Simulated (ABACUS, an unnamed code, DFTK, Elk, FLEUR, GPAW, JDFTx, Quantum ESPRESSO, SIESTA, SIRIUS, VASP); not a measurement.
C: 12 runs at one level of theory

```
C
1.0
     0.00000    1.78337    1.78337
     1.78337    0.00000    1.78337
     1.78337    1.78337    0.00000
C
2
Direct
  0.75000 0.75000 0.75000
  0.50000 0.50000 0.50000
```

Alike in all runs: task equation of state; functional PBEsol; k mesh 13 × 13 × 13; occupations fermi-dirac, width 0.05 eV; no spin polarisation; no spin-orbit coupling.

| program and potentials | plane-wave cutoff (eV) | notes | equilibrium volume (Å³/atom) | bulk modulus (GPa) |
| --- | --- | --- | --- | --- |
| DFTK, PseudoDojo SR PBEsol 0.4.1 standard (PBEsol) | 1116 | - | 5.63 | 449.0 |
| Elk, all-electron APW+lo, large basis | - | - | 5.61 | 450.5 |
| SIESTA, files PseudoDojo sr-pbesol-0.4.1-standard, DZP (energy shift 0.003 Ry) | - | atomic basis | 5.74 | 441.5 |
| ABACUS, PseudoDojo NC SR 0.4.1 PBEsol standard, plane waves | 1116 | - | 5.63 | 449.0 |
| SIRIUS, all-electron FP-LAPW, apw+lo standard | - | - | ? | ? |
| GPAW, PAW data sets generated for this functional | 800 | - | 5.62 | 450.2 |
| Quantum ESPRESSO, GBRV 1.5 PBEsol | 612 | - | 5.62 | 448.6 |
| unnamed code, all-electron LAPW, scalar-relativistic | - | - | 5.61 | 450.3 |
| JDFTx, PseudoDojo-SR-PBEsol-0.4.1-standard with smoothed tails | 1116 | - | 5.63 | 449.0 |
| SIRIUS, PseudoDojo 0.4.1 PBEsol standard (scalar relativistic) | 1127 | - | 5.63 | 448.9 |
| VASP, PBE PAW files C, 520 eV | 520 | potentials made for PBE | 5.63 | 450.2 |
| FLEUR, all-electron, FLAPW | - | - | 5.61 | 450.4 |

Q: Estimate from the other rows what the run with SIRIUS, all-electron FP-LAPW, apw+lo standard gave.

A: Equilibrium volume 5.61 Å³/atom; bulk modulus 451.5 GPa. The other rows, which needn't bracket it: equilibrium volume 5.61 to 5.74; bulk modulus 441.5 to 450.5.

Cost: PBEsol equation of state in GPAW, 86 s on one thread. Each time covers all that its run computed. The hosts were shared, so the times are rough. The unnamed code was a development build. Quantum ESPRESSO was version 7.5.
